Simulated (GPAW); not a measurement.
Wanted: an ASE script for a GPAW 26.7.0 run.

| Item | Value |
| --- | --- |
| Task | equation of state |
| Functional | LDA |
| Potentials or basis | the program's PAW data sets (release 1.2.1) made for this functional |
| Cutoff | 800 eV |
| Basis | pw |
| k mesh | 8 × 8 × 8 |
| Occupations | fermi-dirac, width 0.05 eV |
| Spin | no spin polarisation |
| Maxiter | 150 |
| Eos scales | [0.94, 0.96, 0.98, 1.0, 1.02, 1.04, 1.06] |

The structure of TaC lies in POSCAR:

```
TaC
1.0
    0.0000000000      2.2230000000      2.2230000000
    2.2230000000      0.0000000000      2.2230000000
    2.2230000000      2.2230000000      0.0000000000
Ta C
1 1
Direct
    0.0000000000      0.0000000000      0.0000000000
    0.5000000000      0.5000000000      0.5000000000
```

These files were run (other wordings do the same):

run.py

```python
from ase.eos import EquationOfState
from ase.io import Trajectory, read
from ase.units import GPa
from gpaw import GPAW, PW

atoms = read('POSCAR')

traj = Trajectory('eos.traj', 'w')
volumes, energies = [], []
for x in [0.94, 0.96, 0.98, 1.0, 1.02, 1.04, 1.06]:
    a = atoms.copy()
    a.set_cell(atoms.cell * x**(1 / 3), scale_atoms=True)
    calc = GPAW(mode=PW(800),
                xc='LDA',
                kpts={'size': (8, 8, 8), 'gamma': True},
                occupations={'name': 'fermi-dirac', 'width': 0.05},
                nbands=19,
                convergence={'density': 1e-05, 'energy': 1e-05},
                maxiter=150,
                txt=f'eos-{x:.2f}.txt')
    a.calc = calc
    energies.append(a.get_potential_energy(force_consistent=True))
    volumes.append(a.get_volume())
    p = -a.get_stress()[:3].mean() / GPa
    calc.write(f'eos-{x:.2f}.gpw')
    traj.write(a)
    print(f'{x:.2f} {volumes[-1]:10.4f} A^3 {energies[-1]:14.6f} eV {p:9.3f} GPa', flush=True)

v0, e0, B = EquationOfState(volumes, energies, eos='birchmurnaghan').fit()
print(f'V0 = {v0:.4f} A^3, E0 = {e0:.6f} eV, B0 = {B / GPa:.2f} GPa')
```

Potentials or basis: the program's PAW data sets (release 1.2.1) made for this functional, pw.

The run is started by

```sh
$ OMP_NUM_THREADS=1 python run.py
```

Results of the run:

```
Equilibrium volume                      : 10.73 Å³/atom
Bulk modulus                            : 358 GPa
Pressure derivative of the bulk modulus : 4.2
```

It took 100 s on 1 thread of Arm Neoverse V1, with other jobs on the host, peak memory 0.25 GiB.
